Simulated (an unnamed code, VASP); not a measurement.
# CO2 in VASP and in the unnamed code

File INCAR:

```
PREC = Accurate ; ENCUT = 520
EDIFF = 1E-6 ; ISMEAR = 0
SIGMA = 0.05 ; LREAL = False
LASPH = True ; NELM = 80
ALGO = Normal ; ISIF = 2
LWAVE = False ; LCHARG = False
GGA = PE ; NBANDS = 25
```

The input KPOINTS:

```
Automatic mesh
0
Gamma
  6 6 6
```

The input POSCAR:

```
CO2
1.0
    4.0043044078      0.0000000000      0.0000000000
    0.0000000000      4.0043044078      0.0000000000
    0.0000000000      0.0000000000      4.4405771304
C O
2 4
Direct
    0.5000000000      0.5000000000      0.5000000000
    0.0000000000      0.0000000000      0.0000000000
    0.3048268600      0.6951731400      0.5000000000
    0.6951731400      0.3048268600      0.5000000000
    0.1951731400      0.1951731400      0.0000000000
    0.8048268600      0.8048268600      0.0000000000
```

Input for the unnamed code:

```yaml
crystal:
  lattice:
    - [4.0043044078, 0.0, 0.0]
    - [0.0, 4.0043044078, 0.0]
    - [0.0, 0.0, 4.4405771304]
  atoms:
    - { symbol: C, position: [0.5, 0.5, 0.5] }
    - { symbol: C, position: [0.0, 0.0, 0.0] }
    - { symbol: O, position: [0.30482686, 0.69517314, 0.5] }
    - { symbol: O, position: [0.69517314, 0.30482686, 0.5] }
    - { symbol: O, position: [0.19517314, 0.19517314, 0.0] }
    - { symbol: O, position: [0.80482686, 0.80482686, 0.0] }
basis:
  ecutwfc: 500
  fft_grid_basis: typed
kpoints:
  mp_grid: { grid: [6, 6, 6] }
hamiltonian:
  xc: pbe
scf:
  occupations: { method: gaussian, width: 0.05 }
output:
  forces: true
  stress: true
  eigenvalues: true
  bader: true
  write_density: true
  volumetric_format: npy
  elf: true
```

The cell comes from a database or a generator and needn't be the stable form of this composition.

Alike in both runs: task single point; functional PBE; k mesh 6 × 6 × 6; occupations gaussian, width 0.05 eV; no spin polarisation.

```csv
,VASP,unnamed code
version,VASP 6.6.1,unnamed code
potentials or method,"VASP PAW PBE potentials, release 64 (C, O)","scalar-relativistic, plane waves, PAW"
plane-wave cutoff (eV),520,500
valence electrons in the cell,32,32
```

|  | VASP | unnamed code | unnamed code less VASP |
| --- | --- | --- | --- |
| gap on the k mesh at the Fermi level (eV) | 7.36 | 7.38 | +0.021 |
| rms of the force components (eV/Å) | 4.192 | 3.712 | -0.4801 |

Atom by atom the forces differ by 0.480 eV/Å (rms over components). The functional is the same, so the differences come from potentials, cutoffs and numerics.

Caveats: the standard files for N, O and F lose accuracy on very short bonds; forces of over 1 eV/Å show positions far from the minimum, so gaps and moduli don't describe the material at rest. A k mesh can miss the band edges.

How long it took:

|  | VASP | unnamed code |
| --- | --- | --- |
| wall time | not given | 29 s |
| run on | 1 core | 2 threads |
| processor | Intel Xeon Platinum 8488C (Sapphire Rapids) | Arm Neoverse V1 |
| launch command | `mpirun -np 1 vasp_std > vasp.out` | `dft run input.yaml --threads 2 --pin off --max-ram 4096MiB --backend cpu --events-out ev --progress --plain --runs-dir out` |

Each run was timed once on a shared host, so it is rough. A time includes anything else that the run computed. The unnamed code was a development build. These times show the scale of the cost.
